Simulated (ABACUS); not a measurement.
Here is an ABACUS 3.10.1 calculation.

The input INPUT:

```
INPUT_PARAMETERS
suffix              BaBrF
calculation         nscf
basis_type          pw
pseudo_dir          ./
symmetry            -1
dft_functional      pz
ecutwfc             40.0
pseudo_rcut         10
nspin               1
nbands              35
ks_solver           dav
smearing_method     fd
smearing_sigma      0.00367493
scf_thr             1e-08
scf_nmax            100
mixing_type         broyden
mixing_beta         0.7
ecutrho             320.0
init_chg            file
pw_diag_thr         1e-07
out_band            1
kpar                4
```

Contents of STRU:

```
ATOMIC_SPECIES
Ba 137.3270 ba_lda_v1.uspp.F.UPF
Br 79.9040 br_lda_v1.4.uspp.F.UPF
F 18.9984 f_lda_v1.4.uspp.F.UPF

LATTICE_CONSTANT
1.8897261246

LATTICE_VECTORS
4.5080000000 0.0000000000 0.0000000000
0.0000000000 4.5080000000 0.0000000000
0.0000000000 0.0000000000 7.4410000000

ATOMIC_POSITIONS
Direct

Ba
0.0
2
0.0000000000 0.5000000000 0.8089000000 1 1 1
0.5000000000 0.0000000000 0.1911000000 1 1 1

Br
0.0
2
0.0000000000 0.5000000000 0.3503000000 1 1 1
0.5000000000 0.0000000000 0.6497000000 1 1 1

F
0.0
2
0.5000000000 0.5000000000 0.0000000000 1 1 1
0.0000000000 0.0000000000 0.0000000000 1 1 1
```

Contents of KPT:

```
K_POINTS
12
Line
0.00000000 0.00000000 0.00000000 6 // G
0.00000000 0.50000000 0.00000000 6 // X
0.50000000 0.50000000 0.00000000 6 // M
0.00000000 0.00000000 0.00000000 6 // G
0.00000000 0.00000000 0.50000000 6 // Z
0.00000000 0.50000000 0.50000000 6 // R
0.50000000 0.50000000 0.50000000 6 // A
0.00000000 0.00000000 0.50000000 1 // Z
0.00000000 0.50000000 0.00000000 6 // X
0.00000000 0.50000000 0.50000000 1 // R
0.50000000 0.50000000 0.00000000 6 // M
0.50000000 0.50000000 0.50000000 1 // A
```

Potentials or basis: GBRV ultrasoft 1.5 LDA, plane waves.

Command:

```sh
$ OMP_NUM_THREADS=1 mpirun -np 4 abacus > log
```

Q: Predict the band gap along the path.

A: 4.62 eV, direct.

Levels at the corners of the path, in eV from the Fermi level:
```
point  band 21  band 22  band 23  band 24  band 25  band 26  band 27  band 28
    Γ    -3.64    -2.88    -2.82    -2.82     1.80     2.19     3.08     3.40
    X    -3.52    -3.52    -3.16    -3.16     2.87     2.87     3.35     3.35
    M    -3.51    -3.51    -3.15    -3.15     3.24     3.24     3.81     3.81
    Γ    -3.64    -2.88    -2.82    -2.82     1.80     2.19     3.08     3.40
    Z    -3.54    -3.43    -2.89    -2.89     2.42     2.52     3.22     3.66
    R    -3.48    -3.48    -3.13    -3.13     3.10     3.10     4.15     4.15
    A    -3.46    -3.46    -3.15    -3.15     3.90     3.90     4.13     4.13
    Z    -3.54    -3.43    -2.89    -2.89     2.42     2.52     3.22     3.66
    X    -3.52    -3.52    -3.16    -3.16     2.87     2.87     3.35     3.35
    R    -3.48    -3.48    -3.13    -3.13     3.10     3.10     4.15     4.15
    M    -3.51    -3.51    -3.15    -3.15     3.24     3.24     3.81     3.81
    A    -3.46    -3.46    -3.15    -3.15     3.90     3.90     4.13     4.13
```

Caveat: the density is read from an earlier self-consistent run, whose mesh may be coarse; spin-orbit coupling is left out, which moves the levels of the heavy elements.

Time and hardware: the ABACUS run behind this (6 atoms in its input, one SCF iteration) took 45 s of wall time on 4 MPI ranks of Intel Xeon 6975P-C (Granite Rapids). The host was shared with other jobs.
